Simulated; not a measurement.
**LiGaO₂: a sublattice moved along a line**

Level of theory: DFT PBE, scalar-relativistic, plane waves, PAW. Cutoff 420 eV, Γ-centred 9×9×9 k-points, Gaussian smearing of 0.05 eV. No spin polarisation. Energies are free energies at this smearing, counted from the undisturbed cell; pressure is positive in compression.

The starting cell (as given, not relaxed at this level; it stands at 6.1 GPa, and it needn't be the usual structure):

```yaml
crystal:
  lattice:
    - [1.45565, 0.84042, 4.82200]
    - [-1.45565, 0.84042, 4.82200]
    - [0.00000, -1.68084, 4.82200]
  atoms:
    - { symbol: Li, position: [0.00000, 0.00000, 0.00000] }
    - { symbol: Ga, position: [0.50000, 0.50000, 0.50000] }
    - { symbol: O, position: [0.24170, 0.24170, 0.24170] }
    - { symbol: O, position: [0.75830, 0.75830, 0.75830] }
```

Every Ga atom is moved by x along the Cartesian unit vector (0.000, -0.840, 0.542); the cell and all other atoms stay fixed.

| x (Å) | ΔE (meV/cell) | force along x on the moved atoms (eV/Å) | pressure (GPa) | gap on the mesh (eV) |
| --- | --- | --- | --- | --- |
| -0.5000 | 2982.4 | 17.87 | 38.3 | 1.86 |
| -0.2500 | 497.8 | 4.57 | 12.1 | 3.15 |
| 0.0000 | 0.0 | 0.00 | 6.1 | 4.12 |
| 0.3750 | 1337.4 | -9.31 | 21.4 | 2.50 |

Cost: 4 of the runs behind this (PBE single point; inputs of 4 atoms) took 3 to 12 s of wall time each, on one thread (processor not recorded). The program was a development build.
